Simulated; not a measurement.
# MgHOF, one structure, two calculations

Cell: a computed structure from the Materials Project (it need not be an observed phase), atoms as given.

```cif
data_MgHOF
_symmetry_space_group_name_H-M 'Pnma'
_symmetry_Int_Tables_number 62
_cell_length_a 10.2186
_cell_length_b 3.1273
_cell_length_c 4.7257
_cell_angle_alpha 90.000
_cell_angle_beta 90.000
_cell_angle_gamma 90.000
loop_
_atom_site_label
_atom_site_type_symbol
_atom_site_symmetry_multiplicity
_atom_site_Wyckoff_symbol
_atom_site_fract_x
_atom_site_fract_y
_atom_site_fract_z
Mg Mg 4 c 0.6318 0.7500 0.9886
H H 4 c 0.4291 0.7500 0.5885
O O 4 c 0.9504 0.7500 0.7114
F F 4 c 0.7071 0.2500 0.7483
```

One atom of each set is listed.

First run. Computed with an electronic-structure code: DFT, PBE, plane waves and PAW, scalar-relativistic, 420 eV cutoff, Γ-centred 2×7×5 k-points, Fermi–Dirac smearing 0.02 eV.

```csv
site,V_zz (10²¹ V/m²),η
Mg,-0.61,0.67
H,4.20,0.00
O,12.22,0.05
F,-3.49,0.28
```

Second run. The same atoms and settings, except that the functional is r2SCAN and the cutoff is 500 eV.

Problem. What does the second run give?

Solution. 

```tsv
site	V_zz	η	change of V_zz
Mg	-0.58	0.67	+0.03
H	4.12	0.00	-0.08
O	12.63	0.05	+0.41
F	-3.49	0.22	0.00
```

The largest change of V_zz is on O, from 12.22 to 12.63. In per cent, |V_zz| changes by -4 on Mg, -2 on H, +3 on O, 0 on F (all sites that start above 0.5).

For the second run: At this cell the principal stresses reach 5 GPa in size with r2SCAN, which can matter for small gradients. The largest force is 0.4 eV/Å, so the atoms aren't at the calculated equilibrium and relaxing them would move these values.

Of two timed runs behind this (inputs of 16 atoms), the shorter took 8.7 s of wall time and the longer 19 s, on one thread of Intel Xeon 6975P-C (Granite Rapids). Launch command: `dft run input.yaml --threads 1 --pin off --max-ram 2560MiB --backend cpu --events-out ev --progress --plain --runs-dir out`. The hosts were shared, and the program was a development build.
